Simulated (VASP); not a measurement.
Wanted: the native input for a VASP 6.6.1 run.

- Task: single point
- Functional: PBEsol
- Potentials or basis: VASP PAW PBE potentials, release 64 (Cu, Ni)
- Cutoff: 520 eV
- k mesh: 21 × 21 × 12
- Occupations: gaussian, width 0.15 eV
- Spin: no spin polarisation
- Dipole correction: no
- Further INCAR settings: ALGO = Fast; EDIFF = 1e-07; NBANDS = 18

The structure of CuNi lies in POSCAR:

```
CuNi
1.0
    2.4715642062      0.0000000000      0.0000000000
   -1.2357821031      2.1404373897      0.0000000000
    0.0000000000      0.0000000000      4.0999737000
Cu Ni
1 1
Direct
    0.0000000000      0.0000000000      0.5000000000
    0.6666666667      0.3333333333      0.0000000000
```

The cell comes from a database or a generator and needn't be the stable form of this composition.

One way to write it, as run:

INCAR

```
PREC = Accurate ; ENCUT = 520
EDIFF = 1E-7 ; ISMEAR = 0
SIGMA = 0.15 ; LREAL = F
LASPH = T ; NELM = 100
ALGO = Fast ; ISIF = 2
LWAVE = F ; LCHARG = T
GGA = PS ; LELF = T
LVHAR = T ; NBANDS = 18
```

KPOINTS

```
Automatic mesh
0
Gamma
  21 21 12
```

Potentials or basis: VASP PAW PBE potentials, release 64 (Cu, Ni).

Command:

```console
$ cat potpaw_PBE.64/Cu/POTCAR potpaw_PBE.64/Ni/POTCAR > POTCAR
$ mpirun -np 1 vasp_std > vasp.out
```

Results of the run:

The pressure is -0.6 GPa. The band gap on the k mesh is none (metal or under the smearing width).

Caveat: the PAW data sets were made with another functional, which shifts forces and pressure a little.

Wall time 100 s on 1 thread of Intel(R) Xeon(R) Platinum 8488C (Sapphire Rapids), with other jobs on the host, peak memory 0.24 GiB.
